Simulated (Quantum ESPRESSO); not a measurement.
BaO2: dielectric tensor and Born charges under several settings

```
Ba O
1.0
    -1.90080    1.90080    3.38930
     1.90080   -1.90080    3.38930
     1.90080    1.90080   -3.38930
Ba O
1 2
Direct
  0.00000 0.00000 0.00000
  0.60930 0.60930 0.00000
  0.39070 0.39070 0.00000
```

All runs used Quantum ESPRESSO 7.5; potentials GBRV 1.5 PBEsol; given cell; no spin polarisation; cutoff 612 eV; occupations smeared at first, fixed for the response.

```tsv
level	k mesh (s: shifted)	ε∞ (diagonal)	Born charge of atom 1 (e)
PBEsol	4 × 4 × 4s	3.57, 3.57, 3.83	2.91
PBEsol	6 × 6 × 6s	3.57, 3.57, 3.86	2.92
PBEsol	8 × 8 × 8s	?	?
PBEsol	10 × 10 × 10s	3.57, 3.57, 3.86	2.92
```

Task: What stands in the row left open?

Result: ε∞ 3.57, 3.57, 3.86; Born charge of atom 1 2.92 e.

Caveats: some runs use coarse meshes.

Time and hardware: 4 timed runs behind this (inputs of 3 atoms) took 3.5 to 22 min of wall time each, on one thread of Intel Xeon at 2.5 GHz (Skylake/Cascade Lake). The hosts were shared with other jobs, which can slow a run.
